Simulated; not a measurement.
**KIO3: what changed settings do**

The reference input for the program (plane-wave DFT with PAW):

```yaml
crystal:
  lattice:
    - [3.1016178955, 1.7907199269, 2.6214584419]
    - [-3.1016178955, 1.7907199269, 2.6214584419]
    - [0.0, -3.5814398538, 2.6214584419]
  atoms:
    - { symbol: K, position: [0.00833647, 0.00833647, 0.00833647] }
    - { symbol: I, position: [0.50685166, 0.50685166, 0.50685166] }
    - { symbol: O, position: [0.54541625, 0.54541625, 0.09908368] }
    - { symbol: O, position: [0.09908368, 0.54541625, 0.54541625] }
    - { symbol: O, position: [0.54541625, 0.09908368, 0.54541625] }
basis:
  ecutwfc: 420
kpoints:
  mp_grid: { grid: [3, 3, 3] }
hamiltonian:
  xc: pbe
scf:
  occupations: { method: gaussian, width: 0.1 }
output:
  forces: true
  stress: true
  eigenvalues: true
```

Command:

```bash
dft run input.yaml --threads 1 --pin off --max-ram 1331MiB --backend cpu --events-out ev --progress --plain --runs-dir out
```

The run converges in 7 SCF iterations on 6 irreducible k-points: pressure 4.13 GPa, largest force 1.064 eV/Å, gap on the sampled k-points 4.22 eV.

Settings here are deliberately varied, not converged. Each trial's input is given as a difference from the reference's; energies are extrapolated to zero smearing where there is one, and pressure is positive in compression. Charged cells sit in a uniform background, and their pressures hang on that convention.

Problem. Trial 1:

```diff
 kpoints:
-  mp_grid: { grid: [3, 3, 3] }
+  mp_grid: { grid: [2, 3, 1], shift: [0.2, 0.12, 0.05] }
```

What happens?

Solution. The run converges in 9 SCF iterations on 6 irreducible k-points: energy 246 meV per atom below the reference, pressure 1.99 GPa, largest force 3.219 eV/Å, gap on the sampled k-points 4.28 eV. It warns that the mesh lowers the symmetry.

Problem. Trial 2 (volume scaled):

```diff
 crystal:
   lattice:
-    - [3.1016178955, 1.7907199269, 2.6214584419]
-    - [-3.1016178955, 1.7907199269, 2.6214584419]
-    - [0.0, -3.5814398538, 2.6214584419]
+    - [3.076603759, 1.7762780084, 2.6003167276]
+    - [-3.076603759, 1.7762780084, 2.6003167276]
+    - [0.0, -3.5525560169, 2.6003167276]
   atoms:
-    - { symbol: O, position: [0.09908368, 0.54541625, 0.54541625] }
+    - { symbol: O, position: [0.09908368, 0.54541625, 0.54541625], spin: 0.5 }
 scf:
-  occupations: { method: gaussian, width: 0.1 }
+  occupations: { method: gaussian, width: "0.02 Ry" }
+  lower_state_search: "off"
 output:
+  populations: true
+magnetization:
+  spin_polarized: true
+  magnetic_field: 10
```

What happens?

Solution. The run converges in 15 SCF iterations on 10 irreducible k-points: pressure 6.78 GPa, largest force 1.811 eV/Å, gap on the sampled k-points 4.33 eV, cell moment 0.00 μB (in the typed magnetic field). It warns that the starting moments were lost.

Problem. Trial 3:

```diff
 kpoints:
-  mp_grid: { grid: [3, 3, 3] }
+  mp_grid: { kspacing: 1.2 }
+  band_path: { path: [[0, 0, 0], [0.5, 0, 0], [0.5, 0.5, 0.5]], npoints: 8 }
 hamiltonian:
-  xc: pbe
+  xc: pbesol
+  dispersion: d4
 scf:
+  mixing: { ndim: 3, preconditioner: kerker }
+  max_iter: 91
```

How does this run end?

Solution. The run converges in 9 SCF iterations on 4 irreducible k-points: pressure 1.57 GPa, largest force 0.221 eV/Å, gap on the sampled k-points 2.41 eV.

Problem. Trial 4:

```diff
 basis:
+  ecutrho_ratio: 8
 hamiltonian:
+  dispersion: d4
```

How does this run end?

Solution. The run converges in 7 SCF iterations on 6 irreducible k-points: pressure 2.81 GPa, largest force 1.050 eV/Å, gap on the sampled k-points 4.22 eV.

Problem. Trial 5:

```diff
+total_charge: 0.25
 basis:
-  ecutwfc: 420
+  ecutwfc: "9 Ha"
 scf:
-  occupations: { method: gaussian, width: 0.1 }
+  occupations: { method: gaussian, width: "0.02 Ry" }
+  mixing: { algorithm: msr1, ndim: 3 }
+  initial_density: { chi_scale: 0, normalization: atom }
+  max_iter: 63
```

What does the program give?

Solution. The run converges in 10 SCF iterations on 6 irreducible k-points: pressure 6.35 GPa (with the neutralising background of the charged cell) (unreliable at so low a cutoff), largest force 1.484 eV/Å (unreliable too), no gap. It warns that the cutoff lies under the recommended one, 420 eV for these potentials.

Problem. Trial 6:

```diff
 basis:
-  ecutwfc: 420
+  ecutwfc: 500
 hamiltonian:
-  xc: pbe
+  xc: r2scan
 scf:
-  occupations: { method: gaussian, width: 0.1 }
+  occupations: { method: tetrahedron }
 output:
+  efg: {}
```

What does the program give?

Solution. The run converges in 7 SCF iterations on 6 irreducible k-points: pressure 0.54 GPa, largest force 0.223 eV/Å, gap on the sampled k-points 4.64 eV. It warns that the printed bands weren't solved further after the SCF; that field gradients leave spin–orbit coupling out; that forces and stress under tetrahedra may miss the energy's slope.

Problem. Trial 7:

```diff
 basis:
+  ecutrho_ratio: 6
 kpoints:
-  mp_grid: { grid: [3, 3, 3] }
+  mp_grid: { grid: [1, 1, 2], shift: [0.25, 0.25, 0.25] }
```

How does this run end?

Solution. The run converges in 8 SCF iterations on 2 irreducible k-points: energy 22.5 meV per atom below the reference, pressure 3.81 GPa, largest force 1.693 eV/Å, gap on the sampled k-points 4.70 eV. It warns that the mesh lowers the symmetry.

Problem. Trial 8:

```diff
 crystal:
   atoms:
-    - { symbol: O, position: [0.09908368, 0.54541625, 0.54541625] }
+    - { symbol: O, position: [0.09908368, 0.54541625, 0.54541625], spin: 4.0 }
 kpoints:
-  mp_grid: { grid: [3, 3, 3] }
+  mp_grid: { kspacing: 1.2 }
 scf:
+  lower_state_search: "off"
+  n_extra_bands: 3
 output:
+  populations: true
+magnetization:
+  spin_polarized: true
```

What does the program give?

Solution. The run converges in 16 SCF iterations on 6 irreducible k-points: energy 101 meV per atom above the reference, pressure 5.43 GPa, largest force 0.075 eV/Å, gap on the sampled k-points 2.48 eV, cell moment 0.00 μB. It warns that the bands leave little room for a larger moment; that the starting moments were lost.

Problem. Trial 9:

```diff
 basis:
-  ecutwfc: 420
+  ecutwfc: "20 Ha"
 scf:
+  mixing: { algorithm: anderson, beta: 0.085 }
+  initial_density: { chi_scale: 0, normalization: atom }
+  max_iter: 88
```

How does this run end?

Solution. The run converges in 13 SCF iterations on 6 irreducible k-points: energy 3.70 meV per atom below the reference, pressure 4.13 GPa, largest force 1.063 eV/Å, gap on the sampled k-points 4.22 eV.

Problem. Trial 10:

```diff
 hamiltonian:
-  xc: pbe
+  xc: lda
+  dispersion: d3bj
 scf:
-  occupations: { method: gaussian, width: 0.1 }
+  occupations: { method: fixed }
+  mixing: { algorithm: anderson, ndim: 4 }
+  initial_density: { chi_scale: 0, normalization: atom }
+  max_iter: 30
+  convergence: { dr2_threshold: "1e-7 eV" }
```

How does this run end?

Solution. The run converges in 10 SCF iterations on 6 irreducible k-points: pressure -3.65 GPa, largest force 0.651 eV/Å, gap on the sampled k-points 4.15 eV. It warns that the dispersion damping is borrowed from another functional; that the SCF threshold is loose for the stress.

Wall times with 5 atoms in the input: PBE single point (7 runs), 2.4 to 21 s each; LDA+D3(BJ) single point, 4.2 s; PBE+D4 single point, 5.1 s; PBEsol+D4 single point, 6.7 s; r2SCAN single point, 13 s. They ran on one thread (processor not recorded). The times give a sense of scale, and aren't a controlled comparison. The program was a development build.
